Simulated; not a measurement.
KI (started from an entry of an open crystallographic database), relaxed with r2SCAN, was run under altered settings. All numbers are computed, without spin polarisation but where a row says otherwise.

```xyz
2
Lattice="0.0000 3.5446 3.5446 3.5446 0.0000 3.5446 3.5446 3.5446 0.0000" Properties=species:S:1:pos:R:3 pbc="T T T"
K     0.0000    0.0000    0.0000
I     3.5446    3.5446    3.5446
```

The base run's other keys:
```yaml
kpoints:
  mp_grid: { grid: [4, 4, 4] }
hamiltonian:
  xc: hse06
scf:
  occupations: { method: fixed }
  n_extra_bands: 4
```

It takes 10 iterations with 1807 plane waves at 420 eV and 8 k points, and leaves a mean stress of +0.28 GPa. The gap over this mesh is 4.940 eV. It ran on 4 threads of Arm Neoverse N1, with other jobs on the host.

Outcomes, with energy and stress as changes against the base:

| setting | outcome | ΔF (meV/atom) | Δ mean stress (GPa) | gap on the mesh (eV) | iterations | wall time |
| --- | --- | --- | --- | --- | --- | --- |
| PBE hybrid, exx coeff 0.35, omega 0.5 1/Å | converged | – | 0.0 | 4.618 | 11 | 16 s |
| PBE hybrid, exx coeff 0.1, omega 0.3 1/Å | converged | – | +0.1 | 4.255 | 9 | 15 s |
| scf.exx.ecutfock_ratio: 4 | converged | 0.0 | 0.0 | 4.940 | 10 | 16 s |
| PBE hybrid, exx coeff -0.2, omega 0.1 1/Å | refused | – | – | – | – | 0.04 s |
| scf.mixing.ndim: 1 | converged | 0.0 | 0.0 | 4.940 | 13 | 15 s |

A dash marks a value that wasn't obtained or can't be compared. Stress is positive in compression. The base took 15 s.

- PBE hybrid, exx coeff 0.35, omega 0.5 1/Å. That is 35 % exact exchange, screened with ω = 0.5 1/Å, against HSE06's 25 % screened at 0.208 1/Å. The mean stress moves by 0.0 GPa and the gap on the mesh by -0.323 eV (to 4.618). Totals of different functionals aren't comparable.
- PBE hybrid, exx coeff 0.1, omega 0.3 1/Å. That is 10 % exact exchange, screened with ω = 0.3 1/Å, against HSE06's 25 % screened at 0.208 1/Å. The mean stress moves by +0.1 GPa and the gap on the mesh by -0.685 eV (to 4.255). Totals of different functionals aren't comparable.
- PBE hybrid, exx coeff -0.2, omega 0.1 1/Å. It is rejected at once. Error: invalid value for `hamiltonian.xc.exx.coeff`: must be finite and in (0, 1]; got -0.2

Within 1 meV an atom, 0.1 GPa and 0.005 eV of the base stay: scf.exx.ecutfock_ratio: 4; scf.mixing.ndim: 1.

No spin-orbit coupling is included; it can move band edges with weight on the heavy atoms by tenths of an eV.

The program warns that its thresholds are loose for a hybrid's stress.

The meshes of the hybrids are coarse, so their gaps aren't converged to the digits shown.
